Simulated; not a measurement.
# LaS: relaxing cell and atoms

The start is LaS, a structure type of another compound, with these elements put in. Where does it settle when we relax cell and atoms, and what is it like there?

Computed, not measured: unnamed code, DFT, PBE, no spin polarisation, plane waves, PAW.

**What was measured.**

Synchrotron X-ray diffraction on LaS powder at ambient pressure gives a cubic lattice constant of 5.852 Å [5]. A polycrystalline, partly amorphous film about 1 micron thick, grown on Si(100) by pulsed laser deposition at 100 °C, gives 5.863 ± 0.007 Å by X-ray diffraction, which its source calls close to the bulk value of 5.857 ± 0.002 Å [4]. The powder value is the better reference for the bulk crystal. Compiled densities are 5.61 g/cm³ (X-ray, from work of 1964) [7], 5.75 g/cm³ [6] and 5.86 g/cm³ (X-ray, from work of 1957) [8]. The powder lattice constant implies about 5.7 g/cm³, so the first is about 1% low and the last, about 3% high, is doubtful. The compiled linear thermal expansion coefficient is 11.6 × 10⁻⁶ /K at room temperature [3]. Under pressure, powder in a diamond anvil cell transforms from the NaCl type to the CsCl type at 27–28 GPa, as seen by synchrotron diffraction [5].

Raman scattering at 295 K, excited at 488 nm in a polycrystalline film on InP(100), shows a disorder-induced acoustic peak at about 86 cm⁻¹ and a shoulder at about 108 cm⁻¹ [4]. With the help of neutron-measured phonon dispersion, the peak is assigned primarily to transverse and longitudinal acoustic phonons at X and K, and the shoulder mainly to those at L [4]. Both therefore belong beside calculated zone-boundary acoustic frequencies, not zone-centre modes. Reference works give a standard formation enthalpy of −456.0 kJ/mol [1, 2], a standard entropy of 73.2 J/(mol K) [2] and a molar heat capacity of 59.0 J/(K mol) at 298.15 K [1]. The heat capacity is doubtful, as it lies well above the Dulong–Petit limit of roughly 50 J/(K mol) for two atoms per formula unit, and LaS has no 4f electrons to account for the excess. Rare-earth monosulfides can depart from 1:1 stoichiometry, and these compiled figures are not fine tests of a calculation.

Sources

[1] a printed reference work, on standard thermochemical properties of inorganic substances
[2] a printed reference work, on standard thermodynamic properties of inorganic substances
[3] a printed reference work, on thermal expansion coefficients of inorganic crystals
[4] "Rare-earth monosulfides as durable and efficient cold cathodes" (2011, arXiv:1107.2547)
[5] "Elastic constants and high-pressure structural transitions in lanthanum monochalcogenides from experiment and theory" (2007, arXiv:cond-mat/0701778)
[6] a printed reference work, on gas porosity and non-metallic inclusions in castings
[7] a printed reference work, on densities of silicides, phosphides and sulfides
[8] a printed reference work, on densities of refractory silicides, phosphides and sulfides

The values used for the comparison:

“Elastic constants and high-pressure structural transitions in lanthanum monochalcogenides from experiment and theory”, 2007, arxiv:cond-mat/0701778 reports, for a powder of LaS: lattice constant a 5.852 Å.

The runs below are set against these values where they give the same quantity.

## 1. The system as given

The structure is cubic, space group Fm-3m (No. 225). The conventional cell has a = 5.853 Å, b = 5.853 Å, c = 5.853 Å, α = 90.00°, β = 90.00°, γ = 90.00°. La (site symmetry m-3m) is surrounded by 6 S at 2.93 Å. S (site symmetry m-3m) has 6 La at 2.93 Å as nearest neighbours.

Structure file:

```cif
data_structure
_symmetry_space_group_name_H-M 'P 1'
_symmetry_Int_Tables_number 1
_cell_length_a 4.1389
_cell_length_b 4.1389
_cell_length_c 4.1389
_cell_angle_alpha 60.000
_cell_angle_beta 60.000
_cell_angle_gamma 60.000
_cell_volume 50.13
loop_
_atom_site_label
_atom_site_type_symbol
_atom_site_fract_x
_atom_site_fract_y
_atom_site_fract_z
_atom_site_occupancy
La1 La 0.00000 0.00000 0.00000 1
S1 S 0.50000 0.50000 0.50000 1
```

The first density is read from a saved solution for the starting cell.

## 2. Relaxing

The input, input.yaml:

```yaml
crystal:
  lattice:
    - [0.0, 2.92662, 2.92662]
    - [2.92662, 0.0, 2.92662]
    - [2.92662, 2.92662, 0.0]
  atoms:
    - { symbol: La, position: [0.0, 0.0, 0.0] }
    - { symbol: S, position: [0.5, 0.5, 0.5] }
  symmetry: { tolerance: 0.0003 }
kpoints:
  mp_grid: { grid: [10, 10, 10], shift: [0, 0, 0] }
magnetization:
  spin_polarized: false
scf:
  occupations: { method: fermi_dirac, width: 0.0164 }
  lower_state_search: "off"
hamiltonian:
  pseudopotentials: { kind: paw }
  xc: pbe
basis:
  ecutwfc: 420
  fft_grid_basis: typed
relax:
  max_steps: 80
  cell: { p_target: 0.0 }
  f_tol: 0.03
output:
  forces: true
  stress: true
  eigenvalues: true
  bader: true
  populations: true
  elf: true
  write_potential: true
  volumetric_format: npy
  dos:
    e_range: [-12, 8]
    de: 0.05
    projected: { site_lists: { La: [La], S: [S] } }
checkpoint:
  read: saved_state
```

Run with:

```bash
> dft run input.yaml --threads 2 --pin off --max-ram 2560MiB --backend cpu --events-out ev --progress --plain --runs-dir out
```

What it wrote:

```text
Warning: checkpoint.read: basis.xc_grid differs: saved 1, current 2 (points along each axis for each point of the dense box; where the key is left out runs that use forces, runs that use the stress, dielectric runs by a finite field, finite-displacement phonons, runs of phonons.displacement_patterns under a GGA or a meta-GGA, phonons by method: dfpt, dielectric runs by the response, runs on support functions, runs on PAW files under a meta-GGA or a hybrid on one, runs at kind: all_electron or under a hybrid on a GGA, runs under a text's formulas of a gradient, and runs on PAW files that evaluate rPW86 or Becke's exchange or LYP's correlation can take a finer level, which can go by the root key accuracy; a number is taken as typed: the saved number, typed, holds this deck to the state's level, where the deck is accepted there); the SCF iterates at this deck's level from the saved density; a trajectory continued from that state goes on on another energy surface; basis.xc_grid: 1, typed and accepted, keeps it on the saved one
Warning: RAYON_NUM_THREADS=2 ignored (pool sized by the plan → 2); use --threads N
La: projections on atomic orbitals take those of the free atom [Kr 4d10] 4f0 5s2 5p6 5d1 6s2, of charge +0.00 (hamiltonian.pseudopotentials.projection_atoms); the dataset's partial waves leave at most 1.9e-5 of an orbital's norm unspanned inside its sphere
Engine: dft, aarch64-unknown-linux-gnu
Pseudopotentials: kind: paw
Pseudopotential: La, paw, valence charge 11, recommended cutoff 420 eV (normal), La.paw
Pseudopotential: S, paw, valence charge 6, recommended cutoff 420 eV (normal), S.paw
Functional definition: PBE
  parameter kappa = 0.804
  parameter beta = 0.06672455060314922
  exchange = pbe_x(kappa = kappa, mu = beta*pi^2/3)
  correlation = pbe_c(beta = beta)
Crystal: 2 atoms, lattice volume = 50.134 Å³
Basis set: ecut = 420 eV, 941 PW (Γ), exchange–correlation on 60×60×60 points (8 copies of the dense FFT grid, shifted against one another)
Bands: 13, of which v1, the nominal top of the filled ones, is band 9 counted from 1 (8 counted from 0)
Symmetry: 48 space group operations
Space group: Fm-3m (ITA 225), of the structure as read, at distance tolerance 1.1e-3 Å
k-points: 47 of 1000
Non-local potential: La, projectors of the file, l = 0: 3, l = 1: 2, l = 2: 2, l = 3: 3
Non-local potential: S, projectors of the file, l = 0: 2, l = 1: 2, l = 2: 2
PAW form: soft (Blöchl's): semilocal exchange-correlation on the pseudo side does not see the compensation charge
PAW one-centre angular grid: La, 590 points (default); XC on 64 Gauss nodes
PAW one-centre angular grid: S, 110 points (default); XC on 64 Gauss nodes
Initial density: read from a saved state, or passed on in memory by an earlier SCF of this step, an earlier step, the calling program or the single point that the run made first
Initial wavefunctions: pseudopotential atomic-orbital guess
Functional: x = pbe(κ = 0.804, μ = 0.2195149727645171), c = pbe(β = 0.06672455060314922)
iter 1 solved again at ethr=6.95e-7 eV; its pass at ethr=3.10e-3 eV (dr2=1.18e-4 eV) is discarded
SCF iter   1: F=—  HF=-7156.496108 eV  |F-HF|=—  |Δ(HF+E_count)|=         —  Δρ=6.85e-4  dr2=7.35e-5  ethr=6.95e-7  ⟨swp⟩=2.7  Hψ=4690  notcnv=0
preconditioner: auto → Kerker (q_TF=auto, 2.278 Å⁻¹)  [metal: Δε(μ)=0.055 eV  Ē_g=11.714 eV  σ=0.016 eV  W_gap=0.49  n_scr=14 (ndim 8)  ℏωp=20.3 eV  f_vac=0.000  D(μ)=0.52/eV (n_scr^D=0)]
SCF iter   2: F=—  HF=-7156.496213 eV  |F-HF|=—  |Δ(HF+E_count)|=   1.05e-4  Δρ=3.77e-4  dr2=2.68e-5  ethr=4.32e-7  ⟨swp⟩=1.1  Hψ=617  notcnv=0
SCF iter   3: F=—  HF=-7156.496259 eV  |F-HF|=—  |Δ(HF+E_count)|=   4.60e-5  Δρ=5.13e-5  dr2=1.67e-6  ethr=1.58e-7  ⟨swp⟩=2.6  Hψ=799  notcnv=0
SCF iter   4: F=—  HF=-7156.496260 eV  |F-HF|=—  |Δ(HF+E_count)|=   1.01e-6  Δρ=1.66e-5  dr2=1.73e-7  ethr=9.83e-9  ⟨swp⟩=2.1  Hψ=793  notcnv=0
SCF iter   5: F=-7156.496260 eV  HF=-7156.496260 eV  |F-HF|=1.70e-9  |Δ(HF+E_count)|=   5.22e-8  Δρ=2.47e-6  dr2=3.59e-9  ethr=5.88e-10  ⟨swp⟩=8.7  Hψ=4128  notcnv=0
SCF 1 converged in 5 iterations: F = -7156.496260 eV  dr2 = 3.59e-9
relax step   1: F+E_penalty+E_count = -7156.49625996 eV  Δ(F+E_penalty+E_count) = +0.000e0 eV  max|allowed force component| = 2.445e-29 eV/Å  Δτ_max = 0.0000 Å  P = +1.236 GPa  Ω = 50.134 Å³  (5 SCF iters, dr2 threshold 1.00e-7 eV, accepted)
Crystal: 2 atoms, lattice volume = 51.830 Å³
Basis set: ecut = 420 eV, 965 PW (Γ), exchange–correlation on 60×60×60 points (8 copies of the dense FFT grid, shifted against one another)
Initial density: handed on by an earlier stage of this run
Initial wavefunctions: those handed on with the density
iter 1 solved again at ethr=1.36e-6 eV; its pass at ethr=3.10e-3 eV (dr2=2.32e-4 eV) is discarded
SCF iter   1: F=—  HF=-7156.494862 eV  |F-HF|=—  |Δ(HF+E_count)|=         —  Δρ=7.26e-4  dr2=2.17e-4  ethr=1.36e-6  ⟨swp⟩=2.2  Hψ=5985  notcnv=0
preconditioner: auto → none  [insulator: Δε(μ)=0.060 eV  Ē_g=11.637 eV  σ=0.016 eV  W_gap=0.53  n_scr=14 (ndim 8)  ℏωp=20.0 eV  f_vac=0.000  D(μ)=0.54/eV (n_scr^D=0)  ε∞_Penn≈3.9]
SCF iter   2: F=—  HF=-7156.494833 eV  |F-HF|=—  |Δ(HF+E_count)|=   2.89e-5  Δρ=3.54e-4  dr2=5.14e-5  ethr=1.27e-6  ⟨swp⟩=1.0  Hψ=611  notcnv=0
SCF iter   3: F=—  HF=-7156.494831 eV  |F-HF|=—  |Δ(HF+E_count)|=   1.83e-6  Δρ=1.49e-4  dr2=2.26e-5  ethr=3.02e-7  ⟨swp⟩=2.0  Hψ=881  notcnv=0
SCF iter   4: F=-7156.494825 eV  HF=-7156.494824 eV  |F-HF|=4.31e-8  |Δ(HF+E_count)|=   6.56e-6  Δρ=2.05e-5  dr2=1.32e-7  ethr=1.18e-9  ⟨swp⟩=8.5  Hψ=4911  notcnv=0
SCF 2 converged in 4 iterations: F = -7156.494825 eV  dr2 = 1.32e-7
relax step   2: F+E_penalty+E_count = -7156.49482451 eV  Δ(F+E_penalty+E_count) = +1.435e-3 eV  max|allowed force component| = 1.052e-29 eV/Å  Δτ_max = 0.0000 Å  P = -1.416 GPa  Ω = 51.830 Å³  energy of the carried Pulay correction = -5.288e-5 eV  (4 SCF iters, dr2 threshold 2.00e-7 eV, rejected (line search))
Crystal: 2 atoms, lattice volume = 50.910 Å³
iter 1 solved again at ethr=3.73e-7 eV; its pass at ethr=3.10e-3 eV (dr2=6.34e-5 eV) is discarded
SCF iter   1: F=—  HF=-7156.499109 eV  |F-HF|=—  |Δ(HF+E_count)|=         —  Δρ=3.86e-4  dr2=6.12e-5  ethr=3.73e-7  ⟨swp⟩=3.0  Hψ=5636  notcnv=0
preconditioner: auto → none  [insulator: Δε(μ)=0.056 eV  Ē_g=11.682 eV  σ=0.016 eV  W_gap=0.51  n_scr=14 (ndim 8)  ℏωp=20.2 eV  f_vac=0.000  D(μ)=0.53/eV (n_scr^D=0)  ε∞_Penn≈4.0]
SCF iter   2: F=—  HF=-7156.499096 eV  |F-HF|=—  |Δ(HF+E_count)|=   1.28e-5  Δρ=1.91e-4  dr2=1.44e-5  ethr=3.60e-7  ⟨swp⟩=1.9  Hψ=750  notcnv=0
SCF iter   3: F=—  HF=-7156.499097 eV  |F-HF|=—  |Δ(HF+E_count)|=   8.63e-7  Δρ=9.06e-5  dr2=8.42e-6  ethr=8.48e-8  ⟨swp⟩=2.0  Hψ=830  notcnv=0
SCF iter   4: F=—  HF=-7156.499096 eV  |F-HF|=—  |Δ(HF+E_count)|=   8.38e-7  Δρ=1.03e-5  dr2=3.02e-8  ethr=4.96e-8  ⟨swp⟩=2.0  Hψ=827  notcnv=0
SCF iter   5: F=—  HF=-7156.499094 eV  |F-HF|=—  |Δ(HF+E_count)|=   1.95e-6  Δρ=3.21e-6  dr2=2.19e-9  ethr=1.77e-10  ⟨swp⟩=2.0  Hψ=1012  notcnv=0
SCF iter   6: F=-7156.499094 eV  HF=-7156.499094 eV  |F-HF|=1.82e-12  |Δ(HF+E_count)|=   1.83e-9  Δρ=1.71e-7  dr2=1.16e-11  ethr=1.00e-12  ⟨swp⟩=4.9  Hψ=3098  notcnv=0
SCF 3 converged in 6 iterations: F = -7156.499094 eV  dr2 = 1.16e-11
relax step   3: F+E_penalty+E_count = -7156.49909415 eV  Δ(F+E_penalty+E_count) = -2.834e-3 eV  max|allowed force component| = 2.383e-30 eV/Å  Δτ_max = 0.0000 Å  P = -0.039 GPa  Ω = 50.910 Å³  energy of the carried Pulay correction = -2.443e-5 eV  (6 SCF iters, accepted)
Initial wavefunctions: pseudopotential atomic-orbital guess (no wavefunctions were taken with the density)
iter 1 solved again at ethr=1.05e-7 eV; its pass at ethr=3.10e-3 eV (dr2=1.78e-5 eV) is discarded
SCF iter   1: F=—  HF=-7156.499119 eV  |F-HF|=—  |Δ(HF+E_count)|=         —  Δρ=4.76e-6  dr2=1.52e-9  ethr=1.05e-7  ⟨swp⟩=3.0  Hψ=5030  notcnv=0
eigensolver tolerance schedule: the retry pair's looser diagonalisation over-reported the residual by 11734.93 of it (diagonalisation noise at 0.66 of the residual, at the tolerance the schedule requests for it); recorded, not acted on — ethr = c·dr2/N_el stays at c = 1.0e-1
preconditioner: auto → none  [insulator: Δε(μ)=0.057 eV  Ē_g=11.681 eV  σ=0.016 eV  W_gap=0.51  n_scr=14 (ndim 8)  ℏωp=20.2 eV  f_vac=0.000  D(μ)=0.53/eV (n_scr^D=0)  ε∞_Penn≈4.0]
SCF iter   2: F=—  HF=-7156.499118 eV  |F-HF|=—  |Δ(HF+E_count)|=   1.51e-6  Δρ=2.54e-6  dr2=4.62e-10  ethr=8.91e-12  ⟨swp⟩=2.7  Hψ=1127  notcnv=0
SCF iter   3: F=—  HF=-7156.499118 eV  |F-HF|=—  |Δ(HF+E_count)|=   3.08e-9  Δρ=7.13e-7  dr2=4.69e-10  ethr=2.72e-12  ⟨swp⟩=2.0  Hψ=1017  notcnv=0
SCF iter   4: F=-7156.499118 eV  HF=-7156.499118 eV  |F-HF|=3.64e-12  |Δ(HF+E_count)|=  1.36e-10  Δρ=1.32e-7  dr2=3.58e-12  ethr=1.00e-12  ⟨swp⟩=5.0  Hψ=2869  notcnv=0
SCF 4 converged in 4 iterations: F = -7156.499118 eV  dr2 = 3.58e-12
relax step   4: F+E_penalty+E_count = -7156.49911786 eV  Δ(F+E_penalty+E_count) = -2.371e-5 eV  max|allowed force component| = 3.172e-30 eV/Å  Δτ_max = 0.0000 Å  P = -0.039 GPa  Ω = 50.910 Å³  stress off target by 3.88e-2 GPa  SCF on the basis re-selected at this cell (its energy is not comparable with the rows above)  (4 SCF iters)
basis re-selected at this cell: Δ(F+E_penalty+E_count) = -2.371e-5 eV, ΔP = -0.000 GPa vs the last step (what re-selecting the basis moved, of the pressure what is left beyond the Pulay correction that the steps carried, after the strain that the cell walked since its last selection, with what the two solves' SCF thresholds leave and, on support functions, any second-order correction that the steps lacked; it is no measure of the basis error at this ecutwfc). This SCF's stress stands 3.88e-2 GPa from its target on what of the cell is left free (relax.cell.stress_tol is 5.00e-2 GPa) and its largest allowed force component is 3.17e-30 eV/Å (relax.f_tol is 3.00e-2 eV/Å): within both
SCF converged after 4 iterations
Free energy (F): -7156.499118 eV
Harris-Foulkes:  -7156.499118 eV  (|F-HF|=3.64e-12)
Internal energy: -7156.498616 eV  (E = F + TS)
E sigma→0 (E₀):  -7156.498867 eV
Entropy (-TS):   -0.000502 eV (-0.251 meV/atom)
Fermi energy:    11.597125 eV
--- Per-component energies (eV) ---
  E_band       = -24.188637
  E_kinetic    = 300.537557
  E_local      = -395.903085  (includes V_loc(G=0)·N_el)
  E_nonlocal   = 124.720345
  E_hartree    = 126.283595
  E_xc         = -237.608718
  E_vxc        = -236.623930  (∫ρ·V_xc dr)
  E_paw        = -6017.597440  (= ΣΔE_a)
  E_vpaw       = -69.486691  (= ΣTr[D̂ρ^β])
  E_aug_tail   = 0.000001  (compensation charges beyond the density's cutoff)
  E_ewald      = -1056.930872
  E_smearing   = -0.000502  (= −TS)
  E_closure    = -0.000000  (closes the sum)
  Σ components = -7156.499118   (vs F -7156.499118, Δ=0.00e0)
--- Forces (eV/Å), atoms counted from 1 ---
  atom   1  La    -0.00000000     0.00000000    -0.00000000
  atom   2  S      0.00000000    -0.00000000     0.00000000
  max |Σ_I F_I| component: 4.70e-30 eV/Å
--- Stress (GPa, compression-positive) ---
       -0.038847      -0.000000      -0.000000
       -0.000000      -0.038847       0.000000
       -0.000000       0.000000      -0.038847
  P = ⅓ Tr σ = -0.0388 GPa (-0.388 kbar)
--- Band table (eV; the first three rows and the last of 47) ---
  k-point 0: bands = ["-21.5529", "-5.0692", "-5.0692", "-5.0692", "-2.3378", "8.2867", "8.2867", "8.2867", "11.7678", "11.7678", "11.7678", "12.7176", "12.7176"]
  k-point 1: bands = ["-21.5461", "-5.2233", "-5.0745", "-5.0745", "-2.1596", "7.9516", "8.0883", "8.0883", "11.7106", "11.9059", "11.9059", "12.9164", "12.9164"]
  k-point 2: bands = ["-21.5284", "-5.5626", "-5.0883", "-5.0883", "-1.7540", "7.2364", "7.6586", "7.6586", "11.7265", "12.2646", "12.2646", "13.1670", "13.1670"]
  k-point 46: bands = ["-21.4594", "-5.5942", "-5.5209", "-5.4716", "-1.7409", "6.9742", "7.7761", "7.8259", "11.4000", "12.5243", "13.2006", "13.2373", "13.2754"]
--- Relaxed structure (3 steps of the walk, 2 accepted, 1 SCFs on fresh bases) ---
  F+E_penalty+E_count = -7156.49911786 eV   max|allowed force component| = 3.172e-30 eV/Å   (the final SCF, on the basis selected at the relaxed cell)
  cell:  # Å, volume = 50.9104 Å³
    - [0.0, 2.941657440095256, 2.941657440095256]
    - [2.941657440095256, 5.095372032895589e-34, 2.941657440095256]
    - [2.941657440095256, 2.941657440095256, 5.350140634540369e-34]
  atoms:
    - { symbol: La, position: [3.0081563668722556e-47, -2.8211207378439287e-47, -3.164019391062528e-47] }
    - { symbol: S, position: [0.5, 0.5, 0.5] }
--- Löwdin populations: 2 sites ---
  site symbol       q [e]
     0     La     10.7617
     1      S      6.1807
  spilling = 0.003388 (of n_electrons = 17.000000)
--- Bader charges: 2 sites ---
  site symbol  charge [e]  shift [e]
     0     La      1.5080     0.0000
     1      S     -1.5080     0.0000
  estimated error of the sums over rays = 3.7e-4 e
```

Run time: 16 s. Hardware: 2 threads of an Arm CPU, shared host; peak memory 0.37 GiB.

Step by step:

```tsv
step	energy from step 1 (eV/cell)	largest force component (eV/Å)	pressure (GPa)	volume (Å³)
1	0.0000	0.0000	1.24	50.13
2x	0.0014	0.0000	-1.42	51.83
3	-0.0028	0.0000	-0.04	50.91
4	-0.0029	0.0000	-0.04	50.91
```

Step 1 is the start. Step 4 repeats the geometry before on a plane-wave basis chosen anew for that cell, so the energy can jump there without any move; the table keeps such jumps. 1 step was tried and not accepted (marked x).

| input's cell | before | after | change |
| --- | --- | --- | --- |
| a (Å) | 4.139 | 4.160 | +0.5 % |
| b (Å) | 4.139 | 4.160 | +0.5 % |
| c (Å) | 4.139 | 4.160 | +0.5 % |
| volume (Å³/atom) | 25.07 | 25.46 | +1.5 % |

## 3. States by energy

Counts of states in windows (eV from the Fermi level; tetrahedra), total and projected:

```tsv
from	to	total	La d	La f	S p
-6.0	-5.0	0.79	0.16	0.01	0.50
-5.0	-4.0	3.12	0.66	0.05	2.21
-4.0	-3.0	2.09	0.29	0.07	1.62
-3.0	-2.0	0.00	0.00	0.00	0.00
-2.0	-1.0	0.20	0.17	0.01	0.01
-1.0	0.0	0.80	0.59	0.12	0.05
```

The bands computed are complete only to about 1.1 eV above the Fermi level.

## 4. Charges

By element, from the tables in the log (a charge is positive for electrons lost): Löwdin charges also hold the electrons that the projection spills.

```tsv
element	atoms	Bader charge (e)	Bader volume (Å³)	Löwdin charge (e)
La	1	+1.51	23.1	+0.24
S	1	-1.51	27.8	-0.18
```

## 5. Real-space fields

Maps in the plane spanned by b and c at height 0.500 along a (axes of the input's cell), one cell: b runs left to right (13 points from zero), c bottom to top (13 points), 60° apart. Near the nuclei they are pseudo-fields.

Valence density. Ten steps from '0' (0.07 e/Å³) to '9' (1.14 e/Å³), finer at the low end (step k begins (100^(k/10) - 1)/99 of the way up):
```
0234432100100
1345665421000
2457887653101
2468999875310
1368999997520
0257995898641
0146898599752
1025799999863
2013578999864
2101356788754
1000124566543
0001001234432
0012210012210
```

ELF. Ten even steps from '0' (0.01) to '9' (0.86):
```
0123332100000
1257876410000
1379999852000
1389999996200
1379965899510
0269950189841
0148981059962
1015998569973
1002699999983
1000258999973
1000014678752
0000001233321
0011110011110
```

Atoms within 0.2 Å of the plane, in fractions of b and c: S at (0.50, 0.50).

## 6. Outcome

| quantity | value |
| --- | --- |
| moves | 1 |
| energy gained | 1.4 meV/atom |
| largest move | 0.00 Å |
| space group (0.01 Å), before / after | Fm-3m / Fm-3m |
| cell | a = 4.160 Å, b = 4.160 Å, c = 4.160 Å, α = 60.00°, β = 60.00°, γ = 60.00° |
| volume | 25.46 Å³/atom (+1.5 %) |
| pressure at the end | -0.04 GPa |
| formation energy (elements from separate runs) | -2.17 eV/atom |
| character | metal |
| density of states, mean within 0.25 eV of the Fermi level | 1.3 per eV per cell |
| Bader charges | La +1.51, S -1.51 e |

What this shows: The volume grew by 1.5 %, and the atoms end where they began within the cell; the energy fell by 1.4 meV per atom. With 48 symmetry operations imposed, the end may be a saddle point towards distortions that break them. The cell is metallic; within 0.25 eV of the Fermi level the density of states averages 1.3 per eV per cell, mostly La d (63 %) and La f (26 %). Against the elements' reference phases (La dhcp, alpha-S8 (Fddd); separate runs with the same functional) the formation energy is -2.17 eV per atom, so it holds against falling apart into elements. La loses most charge (+1.51 e on average) and S gains most (-1.51 e).

Against the measured lattice constant a of LaS, 5.852 Å (powder; “Elastic constants and high-pressure structural transitions in lanthanum monochalcogenides from experiment and theory”, 2007, arxiv:cond-mat/0701778), the calculated 5.883 Å is off by +0.5 %. The calculation has no thermal expansion or zero-point motion, which count for tenths of a per cent.

Limits of this run: an odd count of electrons without spin polarisation forces a partly filled band.
